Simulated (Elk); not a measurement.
ScF3: equation of state with PBEsol

Crystal: ScF3.

```
Sc F
1.0
     4.01245    0.00000    0.00000
     0.00000    4.01245    0.00000
     0.00000    0.00000    4.01245
Sc F
1 3
Direct
  0.00000 0.00000 0.00000
  0.00000 0.00000 0.50000
  0.00000 0.50000 0.00000
  0.50000 0.00000 0.00000
```

- Program: Elk 11.2.3 (patched build)
- Task: equation of state
- Functional: PBEsol
- Potentials or basis: APW+lo converged
- rgkmax: 10
- k mesh: 7 × 7 × 7
- Occupations: fermi-dirac, width 0.05 eV
- Spin: no spin polarisation

| Property | Result |
| --- | --- |
| Equilibrium volume | 16.25 Å³/atom |
| Bulk modulus | 96 GPa |
| Pressure derivative of the bulk modulus | 4.4 |

Energy against volume, from the lowest point:
```tsv
volume (Å³/atom)	energy (meV/atom)
15.181	23.52
15.504	10.90
15.827	3.23
16.150	0.00
16.473	0.76
16.796	5.10
17.119	12.66
```

All runs of the series together: 30 min on 4 threads of Arm Neoverse V2, on a shared host.

Zero-point motion and thermal expansion aren't in these numbers.
